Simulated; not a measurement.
All numbers below come from DFT PBE, scalar-relativistic, plane waves, PAW. Settings: cutoff 420 eV, Γ-centred meshes spaced at most about 0.3 Å⁻¹, and about 0.25 Å⁻¹ or finer for metals (2π included), Gaussian smearing. Spin is collinear in cells that carry moments; the others ran without spin or lost their moments.

All energies are static (0 K, no zero-point motion).

Compare these two cells of TiAl₂, each relaxed at this level.

A. (no moments)

```cif
data_structure
_symmetry_space_group_name_H-M 'R-3m:H'
_symmetry_Int_Tables_number 166
_cell_length_a 2.9194
_cell_length_b 2.9194
_cell_length_c 20.2038
_cell_angle_alpha 90.000
_cell_angle_beta 90.000
_cell_angle_gamma 120.000
_cell_volume 149.12
loop_
_atom_site_label
_atom_site_type_symbol
_atom_site_symmetry_multiplicity
_atom_site_Wyckoff_symbol
_atom_site_fract_x
_atom_site_fract_y
_atom_site_fract_z
_atom_site_occupancy
Ti1 Ti 3 a 0.00000 0.00000 0.00000 1
Al1 Al 6 c 0.66667 0.33333 0.11085 1
```

B. (parallel moments up to 0.6 μB)

```cif
data_structure
_symmetry_space_group_name_H-M 'P-6m2'
_symmetry_Int_Tables_number 187
_cell_length_a 4.5425
_cell_length_b 4.5425
_cell_length_c 2.8235
_cell_angle_alpha 90.000
_cell_angle_beta 90.000
_cell_angle_gamma 120.000
_cell_volume 50.46
loop_
_atom_site_label
_atom_site_type_symbol
_atom_site_symmetry_multiplicity
_atom_site_Wyckoff_symbol
_atom_site_fract_x
_atom_site_fract_y
_atom_site_fract_z
_atom_site_occupancy
Al1 Al 1 d 0.33333 0.66667 0.50000 1
Al2 Al 1 e 0.66667 0.33333 0.00000 1
Ti1 Ti 1 b 0.00000 0.00000 0.50000 1
```

**Question.** Which would you expect to be lower, and how large is the difference?

**Answer.** A is lower, by 238 meV/atom. A has space group R-3m (No. 166), 16.6 Å³/atom and no gap on its mesh; B has space group P-6m2 (No. 187), 16.8 Å³/atom and no gap. Counting all near atoms (those within 1.25 times the shortest distance at each site; a slash parts the counts of unlike sites), A has Ti 12, Al 12 and B has Ti 11, Al 11/14. Their magnetic states differ too. In A, Ti is surrounded by 6 Al at 2.80 Å and 6 Ti at 2.92 Å; around Al lie 3 Ti at 2.80 Å and 9 Al at 2.82–2.92 Å. In B, Al on its first site has 3 Ti at 2.62 Å and 8 Al at 2.82–2.98 Å; Al on its second site has 8 Al at 2.82–2.98 Å and 6 Ti at 2.98 Å; around Ti lie 3 Al at 2.62 Å, 2 Ti at 2.82 Å and 6 Al at 2.98 Å. Both come from invented guesses. The lowest form computed isn't among them: it has Ti and Al ordered on fcc sites, space group I4_1/amd (No. 141), 16.0 Å³/atom, is reached from a Materials Project cell and lies 229 meV/atom below the best shown.

The magnetic state reached may not be the lowest. Cells relaxed within their symmetry can be saddle points. Some candidate types were left out of the draw beforehand, so a known form may be missing.
